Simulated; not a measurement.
## SrTl: course of a relaxation

These are results of DFT PBEsol, scalar-relativistic, plane waves, PAW, not measurements. (420 eV cutoff, 10×10×10 k-mesh, Gaussian smearing of 0.10 eV, no spin polarisation)

What was changed: relaxed at 5 GPa.

Spin–orbit coupling is left out, which can shift energies with elements as heavy as these.

Other phases may be more stable at this pressure.

Command:

```bash
dft run input.yaml --threads 1 --pin off --max-ram 2560MiB --backend cpu --events-out ev --progress --plain --runs-dir out
```

Input:

```yaml
crystal:
  lattice:
    - [3.8478532, 0.0, 0.0]
    - [0.0, 3.8478532, 0.0]
    - [0.0, 0.0, 3.8478532]
  atoms:
    - { symbol: Sr, position: [0.0, 0.0, 0.0] }
    - { symbol: Tl, position: [0.5, 0.5, 0.5] }
basis:
  ecutwfc: 420
kpoints:
  mp_grid: { grid: [10, 10, 10] }
hamiltonian:
  xc: pbesol
scf:
  occupations: { method: gaussian, width: 0.1 }
output:
  forces: true
  stress: true
  eigenvalues: true
relax:
  adjacent_minimum: "off"
  f_tol: 0.008
  max_steps: 50
  cell: { stress_tol: 0.08, p_target: 5.0 }
```

F is the free energy. Steps run on the plane waves of an earlier cell, but the last one, and at times one on the way, on a freshly chosen basis, so a repeated geometry can differ a little in energy. The relaxation lowers the enthalpy F + PV at the target pressure, so F itself can rise.

Steps:

| step | F − F(1) (eV) | largest force component (eV/Å) | V (Å³/atom) | P (GPa) |
| --- | --- | --- | --- | --- |
| 1 | 0.0000 | 0.000 | 28.486 | 5.45 |
| 2 | -0.0196 | 0.000 | 28.791 | 4.88 |
| 3 | -0.0156 | 0.000 | 28.727 | 5.00 |
| 4 | -0.0157 | 0.000 | 28.727 | 5.00 |

Relaxed structure:

```xyz
2
Lattice="3.8587 0.0000 0.0000 0.0000 3.8587 0.0000 0.0000 0.0000 3.8587" Properties=species:S:1:pos:R:3 pbc="T T T"
Sr    0.0000    0.0000    0.0000
Tl    1.9293    1.9293    1.9293
```

It takes space group Pm-3m (No. 221, cubic). Conventional cell: a = 3.859 Å, b = 3.859 Å, c = 3.859 Å, α = 90.00°, β = 90.00°, γ = 90.00°. Sr (site symmetry m-3m) is surrounded by 8 Tl at 3.34 Å. Tl (site symmetry m-3m) has 8 Sr at 3.34 Å as nearest neighbours.

The run converged. The run took 12 s on 1 thread of Arm Neoverse V1, on a shared host, peak memory 0.33 GiB.